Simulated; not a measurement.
Crystal: YbP.

```
CELL_PARAMETERS angstrom
0.00000 2.77575 2.77575
2.77575 0.00000 2.77575
2.77575 2.77575 0.00000
ATOMIC_POSITIONS crystal
Yb 0.50000 0.50000 0.50000
P 0.00000 0.00000 0.00000
```

Base run:

| Quantity | Value |
| --- | --- |
| Program | unnamed code |
| Functional | RPBE |
| Potentials or basis | built-in PAW |
| Cutoff | 420 eV (not typed: the program's choice for these potentials) |
| k mesh | 8 × 8 × 8 |
| Occupations | fermi-dirac, width 0.05 eV |
| Spin | collinear spin, ferromagnetic start |
| Starting moments | [1.0, 0.0] μB |

Its results: band gap on the k mesh none (metal or under the smearing width); pressure 5.0 GPa; net moment 0.01 μB per cell.

Problem. The run is repeated on the same cell with these changes: functional from RPBE to PBEsol. What comes out?

Solution. Band gap on the k mesh none (metal or under the smearing width); pressure -1.3 GPa; net moment 0.00 μB per cell.

PBEsol binds more tightly than RPBE, so the same cell stands under less pressure.

Caveats: spin-orbit coupling is left out, which moves the levels of the heavy elements; without U or exact exchange the f levels are misplaced, which can close gaps and shift moments and volumes; the PAW data sets come from PBE, with cores solved anew for the run's functional, which leaves a small shift of forces and pressure; the starting moments weren't kept.

Wall time of the runs with 2 atoms in the input: PBEsol band structure, 6.2 s; RPBE band structure, 7.4 s. They ran on 2 threads of Arm Neoverse V1. Launch command: `dft run input.yaml --threads 2 --pin off --max-ram 5632MiB --backend cpu --events-out ev --progress --plain --runs-dir out`. This isn't a like-for-like benchmark. The hosts were shared with other jobs. The program was a development build.
